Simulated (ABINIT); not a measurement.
A run of ABINIT 10.8.3 (patched build):

run.abi

```
# Datasets: ground state, then fixed potential
ndtset 2

# Pseudopotentials
pp_dirpath "./"
pseudos "Ta.GGA_PBE-JTH.xml, C.GGA_PBE-JTH.xml"

# Structure
acell 3*1.0 Angstrom
rprim
     0.0000000000     2.2230000000     2.2230000000
     2.2230000000     0.0000000000     2.2230000000
     2.2230000000     2.2230000000     0.0000000000
ntypat 2
znucl 73 6
natom 2
typat 1 2
xred
     0.0000000000     0.0000000000     0.0000000000
     0.5000000000     0.5000000000     0.5000000000

# Plane-wave basis
ecut 20.0
pawecutdg 40.0

# Exchange and correlation
ixc -144130

# Bands and occupations
occopt 3
tsmear 0.00183747

# Spin
nspinor 2
nspden 1
pawspnorb 1

# SCF cycle
nstep 100

# Output
iomode 3
prtwf 0
prteig 0
prtebands 0
prtden1 1

# Dataset 1
kptopt1 4
ngkpt1 10 10 10
nshiftk1 1
shiftk1 0.0 0.0 0.0
nband1 26
tolvrs1 1.0e-9

# Dataset 2: bands along G-X-W-K-G-L-U-W-L-K
iscf2 -2
getden2 1
nband2 34
nbdbuf2 2
tolwfr2 1.0e-12
kptopt2 -9
ndivsm2 5
prteig2 1
kptbounds2
     0.0000000000     0.0000000000     0.0000000000
     0.5000000000     0.0000000000     0.5000000000
     0.5000000000     0.2500000000     0.7500000000
     0.3750000000     0.3750000000     0.7500000000
     0.0000000000     0.0000000000     0.0000000000
     0.5000000000     0.5000000000     0.5000000000
     0.6250000000     0.2500000000     0.6250000000
     0.5000000000     0.2500000000     0.7500000000
     0.5000000000     0.5000000000     0.5000000000
     0.3750000000     0.3750000000     0.7500000000
```

Potentials or basis: JTH PAW PBE v2.0.

Launch:

```bash
$ abinit run.abi > log 2>&1
```

Hardware: 1 thread of Arm Neoverse V1 (shared host).

Problem. How long does it take, and how much memory?

Solution. Wall time 2.8 min on 1 thread of Arm Neoverse V1, on a shared host, peak memory 0.15 GiB. Counts: scf iterations 17, mpi ranks 1, k points 55, bands 26, plane waves 644.
